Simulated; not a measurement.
# Relaxation of Cu₂O

All numbers below come from DFT PBE, scalar-relativistic, plane waves, PAW. Settings: 420 eV cutoff, 8×8×8 k-mesh, Gaussian smearing of 0.02 eV, no spin polarisation.

What was changed: uniaxial strain along a, with b, c and atoms relaxed: -3.0 %.

Command:

```bash
dft run input.yaml --threads 1 --pin off --max-ram 2560MiB --backend cpu --events-out ev --progress --plain --runs-dir out
```

Input:

```yaml
crystal:
  lattice:
    - [4.1692938136, 0.0, 0.0]
    - [0.0, 4.3304778527, 0.0]
    - [0.0, 0.0, 4.3304778527]
  atoms:
    - { symbol: Cu, position: [0.25, 0.25, 0.25] }
    - { symbol: Cu, position: [0.25, 0.75, 0.75] }
    - { symbol: Cu, position: [0.75, 0.75, 0.25] }
    - { symbol: Cu, position: [0.75, 0.25, 0.75] }
    - { symbol: O, position: [0.0, 0.0, 0.0] }
    - { symbol: O, position: [0.5, 0.5, 0.5] }
basis:
  ecutwfc: 420
kpoints:
  mp_grid: { grid: [8, 8, 8] }
hamiltonian:
  xc: pbe
scf:
  occupations: { method: gaussian, width: 0.02 }
output:
  forces: true
  stress: true
  eigenvalues: true
relax:
  adjacent_minimum: "off"
  f_tol: 0.008
  max_steps: 40
  cell: { stress_tol: 0.015, fix: [a, angles] }
```

F is the free energy. Steps run on the plane waves of an earlier cell, but the last one, and at times one on the way, on a freshly chosen basis, so a repeated geometry can differ a little in energy. The held parts of the cell keep their stress, so P needn't end at zero.

Steps:

```tsv
step	F − F(1) (eV)	largest force component (eV/Å)	V (Å³/atom)	P (GPa)
1	0.0000	0.000	13.031	1.74
2	-0.0021	0.000	13.102	1.08
3	-0.0022	0.000	13.187	0.29
4	-0.0022	0.000	13.189	0.28
5	-0.0047	0.000	13.189	0.32
6	-0.0046	0.000	13.194	0.27
7	-0.0047	0.000	13.194	0.27
```

Relaxed structure:

```xyz
6
Lattice="4.1693 0.0000 0.0000 0.0000 4.3574 0.0000 0.0000 0.0000 4.3574" Properties=species:S:1:pos:R:3 pbc="T T T"
Cu    1.0423    1.0894    1.0894
Cu    1.0423    3.2681    3.2681
Cu    3.1270    3.2681    1.0894
Cu    3.1270    1.0894    3.2681
O     0.0000    0.0000    0.0000
O     2.0846    2.1787    2.1787
```

It takes space group P4_2/nnm (No. 134, tetragonal). The conventional cell has a = 4.357 Å, b = 4.357 Å, c = 4.169 Å, α = 90.00°, β = 90.00°, γ = 90.00°. Cu (site symmetry 2/m) has 2 O at 1.86 Å as nearest neighbours. O (site symmetry -42m) is surrounded by 4 Cu at 1.86 Å.

The run converged. The run took 89 s on 1 thread of AMD EPYC 7B13 (Zen 3), on a shared host, peak memory 0.55 GiB.